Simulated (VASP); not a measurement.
A run of VASP 6.6.1:

The input INCAR:

```
SYSTEM = FeSi2
  ALGO = Normal
  EDIFF = 1E-7
  ENCUT = 520
  GGA = PE
  ISIF = 2
  ISMEAR = 0
  LASPH = .TRUE.
  LCHARG = .TRUE.
  LELF = .TRUE.
  LREAL = .FALSE.
  LVHAR = .TRUE.
  LWAVE = .FALSE.
  NBANDS = 15
  NELM = 100
  PREC = Accurate
  SIGMA = 0.1
```

File KPOINTS:

```
k-points
0
G
  13 13 7
  0 0 0
```

POSCAR

```
FeSi2
1.0
    2.7028444333      0.0000000000      0.0000000000
    0.0000000000      2.7028444333      0.0000000000
    0.0000000000      0.0000000000      5.1387435890
Fe Si
1 2
Direct
    0.0000000000      0.0000000000      0.0000000000
    0.5000000000      0.5000000000      0.2724008757
    0.5000000000      0.5000000000      0.7275991243
```

Potentials or basis: VASP PAW PBE potentials, release 64 (Fe, Si).

The run is started by

```sh
$ cat potpaw_PBE.64/Fe/POTCAR potpaw_PBE.64/Si/POTCAR > POTCAR
$ mpirun -np 1 vasp_std > vasp.out
```

Hardware: 1 thread of AMD EPYC 9R45 96-Core Processor (Zen 5), with other jobs on the host.

Q: Estimate the wall time of this run.

A: It took 26 s on 1 thread of AMD EPYC 9R45 96-Core Processor (Zen 5) (shared host), peak memory 0.16 GiB. Counts: scf iterations 15, k points 112.
